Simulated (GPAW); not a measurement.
Runs of GPAW 26.7.0 on NaMgF3. Symmetry: Pm-3m, No. 221, cubic system. The conventional cell has a = 3.951 Å, b = 3.951 Å, c = 3.951 Å, α = 90.00°, β = 90.00°, γ = 90.00°. Mg (site symmetry m-3m) has 6 F at 1.98 Å as nearest neighbours. Na (site symmetry m-3m) is surrounded by 12 F at 2.79 Å. F (site symmetry 4/mmm) is surrounded by 2 Mg at 1.98 Å. The cell comes from a database or a generator and needn't be the stable form of this composition.

```tsv
task	level	potentials or basis	cell	k mesh	band path	band points	gap on the mesh (eV)	pressure (GPa)
single point	PBE	GPAW PAW data sets (gpaw-data 1.2.1), pw	as given	7 × 7 × 7	-	-	5.97	-1.1
single point	TB-mBJ	GPAW PAW data sets for LDA (gpaw-data 1.2.1), pw	as given	8 × 8 × 8	-	-	10.72	-
single point	PBE	GPAW PAW data sets (gpaw-data 1.2.1), pw	atoms moved at random, drawn with an rms of 0.05 Å	7 × 7 × 7	-	-	5.96	-0.8
band structure	r2SCAN	GPAW PAW data sets (gpaw-data 1.2.1), pw	as given	7 × 7 × 7	GXMGRX,MR	100	(b)	(a)
```

Alike in all rows: no spin polarisation; cutoff (eV) 800; smearing fermi-dirac 0.05 eV.

Estimate the missing entries.

(a) -4.9; (b) 6.87.

Caveats: an odd mesh through Γ misses points on the zone boundary, where band edges often lie (some runs); the PAW data sets were made with another functional, which shifts forces and pressure a little (some runs); a model potential gives levels but no total energy (some runs).

Wall-clock times with 5 atoms in the input: TB-mBJ single point, 3.7 min on one thread of Arm Neoverse V2; PBE single point (2 runs), 54 s to 7 min each on one thread of AMD EPYC 7R43 (Zen 3); r2SCAN band structure, 6.6 min on one thread of Arm Neoverse V2. Each time covers all that its run computed. The hosts were shared with other jobs.
